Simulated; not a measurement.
## A failed SCF run of Ni

We look at Ni: a measured crystal structure (space group Fm-3m), with 1 atom per cell. Source: COD entry 9012996, which need not be the ambient phase.

The calculation used DFT, r2SCAN, PAW, plane waves, scalar-relativistic (development build ahead of 0.2.0).

```yaml
crystal:
  lattice:
    - [0.0, 1.76915, 1.76915]
    - [1.76915, 0.0, 1.76915]
    - [1.76915, 1.76915, 0.0]
  atoms:
    - { symbol: Ni, position: [0.0, 0.0, 0.0], spin: 2.0 }
magnetization:
  spin_polarized: true
hamiltonian:
  xc: r2scan
  pseudopotentials: { kind: paw }
basis:
  ecutwfc: 500
kpoints:
  mp_grid: { grid: [12, 12, 12] }
scf:
  occupations: { method: fermi_dirac, width: 0.1 }
  lower_state_search: "off"
  algorithm: density_mixing
  max_iter: 70
  mixing: { algorithm: anderson, ndim: 1, beta: 1.0, preconditioner: kerker }
output:
  forces: true
  stress: true
```

The starting density is a sum of atomic densities.

r2SCAN tends to overstate moments and magnetic energies in itinerant metals. With one magnetic atom in the cell its copies can only be parallel; orders in a larger cell may lie lower. Only one magnetic start was run, with no search, so the state need not be the lowest.

Launched as:
```sh
dft run input.yaml --threads 2 --pin off --max-ram 5120MiB --backend cpu --events-out ev --progress --plain --runs-dir out
```

It took 26 s on 2 threads of Arm Neoverse V1 (shared host), peak memory 0.27 GiB.

```tsv
iteration	Harris–Foulkes energy + 5845 (eV)	largest residual (eV)	M (μB)	absolute moment (μB)
1	0.1138	9.75e-01	1.05	1.19
2	0.8706	6.61e-01	0.73	1.13
3	-0.2809	1.27e-02	0.76	1.01
4	-0.1654	3.52e-02	0.77	0.87
5	0.1044	1.40e-01	0.71	1.08
6	1.3485	6.11e-01	0.82	0.83
7	7.1127	3.42e+00	0.60	1.40
13	-285.2377	4.86e+02	0.00	0.00
14	-333.8792	4.50e+02	0.00	0.00
20	-356.3454	4.69e+02	0.00	0.00
26	-356.1475	4.69e+02	0.00	0.00
32	-356.1475	4.69e+02	0.00	0.00
39	-318.8845	4.69e+02	0.00	0.00
45	-318.8846	4.69e+02	0.00	0.00
51	-318.8853	4.69e+02	0.00	0.00
57	-318.8852	4.69e+02	0.00	0.00
64	-356.1496	4.69e+02	0.00	0.00
66	-356.1493	4.69e+02	0.00	0.00
67	-318.8852	4.69e+02	0.00	0.00
68	-356.1499	4.69e+02	0.00	0.00
69	-318.8860	4.69e+02	0.00	0.00
70	-356.1467	4.69e+02	0.00	0.00
```

The run ends with: did not converge after 70 iterations: dr2 = 4.69e2 (threshold 1.00e-7), under the density mixer `anderson` [...]

What is the cause, and what cures it?

The run falls into a cycle of 2 steps and the residual stays around 5e+02 eV: the energy estimate swings by 37 eV, as each step overshoots and the next one undoes it. The setting at fault is “linear mixing, β 1.0, Kerker”: with the default settings (Broyden mixing, preconditioner none) the same cell converges in 15 iterations, spin-polarised, site moments Ni1 0.82 μB, total 0.75 μB per cell, no gap on the k-mesh. Simple mixing is stable only while β stays under 2 divided by the largest eigenvalue of the (preconditioned) dielectric matrix; here it overshoots. Changes that cure it: mixing history raised to 8 (17 iterations); β lowered to 0.25 (43 iterations); a switch to direct minimisation allowed after 20 iterations, with a limit of 70 (30 iterations). No help: preconditioner removed (cycles, last residual 2e+03 eV).
